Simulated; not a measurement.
# BP (F-43m), symmetry broken, then relaxed

All numbers below come from DFT r2SCAN, scalar-relativistic, plane waves, PAW. The runs took a 500 eV cutoff, a Γ-centred 6×6×6 mesh and Gaussian smearing (0.05 eV). No spin polarisation. Energies are free energies at this smearing, counted from the undisturbed cell; pressure is positive in compression.

The undisturbed cell (relaxed at this level):

```yaml
crystal:
  lattice:
    - [-4.53653, 4.53653, 0.00000]
    - [-4.53653, 0.00000, 4.53653]
    - [0.00000, 4.53653, 4.53653]
  atoms:
    - { symbol: B, position: [0.50000, 0.50000, 0.00000] }
    - { symbol: B, position: [0.00000, 0.50000, 0.00000] }
    - { symbol: B, position: [0.50000, 0.00000, 0.00000] }
    - { symbol: B, position: [0.50000, 0.50000, 0.50000] }
    - { symbol: B, position: [0.00000, 0.00000, 0.00000] }
    - { symbol: B, position: [0.00000, 0.50000, 0.50000] }
    - { symbol: B, position: [0.50000, 0.00000, 0.50000] }
    - { symbol: B, position: [0.00000, 0.00000, 0.50000] }
    - { symbol: P, position: [0.62500, 0.62500, 0.12500] }
    - { symbol: P, position: [0.12500, 0.62500, 0.12500] }
    - { symbol: P, position: [0.62500, 0.12500, 0.12500] }
    - { symbol: P, position: [0.62500, 0.62500, 0.62500] }
    - { symbol: P, position: [0.12500, 0.12500, 0.12500] }
    - { symbol: P, position: [0.12500, 0.62500, 0.62500] }
    - { symbol: P, position: [0.62500, 0.12500, 0.62500] }
    - { symbol: P, position: [0.12500, 0.12500, 0.62500] }
```

The atoms are displaced (Å, in the unstrained cell):

```
atom ux uy uz
  B1   0.063  -0.047   0.017
  B2   0.025   0.007  -0.005
  B3   0.028   0.005  -0.002
  B4  -0.004   0.011   0.003
  B5   0.001  -0.031   0.038
  B6  -0.008  -0.011  -0.006
  B7   0.002   0.020  -0.022
  B8   0.003   0.020  -0.013
  P9  -0.020  -0.021  -0.001
 P10  -0.036   0.012  -0.008
 P11   0.010  -0.004  -0.033
 P12  -0.037   0.012   0.013
 P13  -0.014   0.006  -0.018
 P14  -0.040  -0.006   0.023
 P15  -0.024   0.005   0.002
 P16   0.052   0.021   0.011
```

The cell is strained by (0.0187, -0.0445, 0.0571, -0.0027, -0.0117, -0.0290) (xx, yy, zz, yz, xz, xy; engineering shear). Cell and atoms are then relaxed.

Question: Does the relaxation return to the undisturbed structure?

Answer: Yes (up to a choice of domain or origin): same space group and volume, and an energy 0.0 meV/atom from it. The disturbance itself cost 84.9 meV/atom. The final space group reads F-43m (tolerance 0.05 Å) and the volume changes by -0.04 %.

Final structure:

```xyz
16
Lattice="-4.5360 4.5359 0.0000 -4.5359 0.0000 4.5361 0.0000 4.5358 4.5360" Properties=species:S:1:pos:R:3 pbc="T T T"
B    -4.5356    2.2677    2.2682
B    -6.8039    9.0717    6.8039
B    -6.8038    6.8037    9.0719
B    -4.5363    4.5360    4.5360
B    -4.5360    9.0714    4.5362
B    -2.2681    2.2681    4.5360
B    -6.8040    4.5360    6.8040
B    -4.5360    2.2681    6.8041
P    -5.6698    3.4018    3.4018
P    -3.4018    1.1336    3.4023
P    -3.4017    3.4017    1.1340
P    -5.6700    5.6701    5.6700
P    -1.1339    1.1340    1.1340
P    -3.4021    3.4020    5.6699
P    -3.4021    5.6699    3.4019
P    -1.1341    3.4020    3.4020
```

The relaxation, step by step (energy from the first step; small jumps at an unchanged geometry come where the plane waves are selected anew for the new cell):

```tsv
step	ΔE (meV/atom)	largest force component (eV/Å)	pressure (GPa)
1	0.0	1.472	-4.07
2	-75.9	0.782	-2.87
3	-84.8	0.013	-0.61
4	-84.9	0.003	0.06
5	-84.9	0.003	0.06
```

Cost: 3 runs of about 8.3 core-minutes in all, on Intel Xeon 6975P-C (Granite Rapids) (shared hosts).